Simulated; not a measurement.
# TaRu: the effect of functional

TaRu:

```
Ta Ru
1.0
     3.11288    0.00000    0.00000
     0.00000    3.11288    0.00000
     0.00000    0.00000    3.45547
Ta Ru
1 1
Direct
  0.50000 0.50000 0.50000
  0.00000 0.00000 0.00000
```

The cell isn't the ideal one: volume scaled by 1.06.

Alike in all runs:

* Program: an electronic-structure code
* Task: single point
* Potentials or basis: built-in PAW
* k mesh: 9 × 9 × 8
* Occupations: fermi-dirac, width 0.05 eV
* Spin: no spin polarisation

```tsv
functional	cutoff	pressure (GPa)
LDA	420 eV (not typed: the program's choice for these potentials)	-22.8
PBEsol	420 eV (not typed: the program's choice for these potentials)	?
r2SCAN	500 eV (not typed: the program's choice for these potentials)	-14.8
```

Task: What does the run with functional PBEsol give?

Result: Pressure -18.0 GPa.

Caveats: the PAW data sets come from PBE, with cores solved anew for the run's functional, which leaves a small shift of forces and pressure.

Wall-clock times with 2 atoms in the input: LDA single point, 6.8 s; PBEsol single point, 9 s; r2SCAN single point, 20 s. They ran on 2 threads of Intel Xeon at 2.5 GHz (Skylake/Cascade Lake). Each time covers all that its run computed. The hosts were shared with other jobs. The program was a development build.
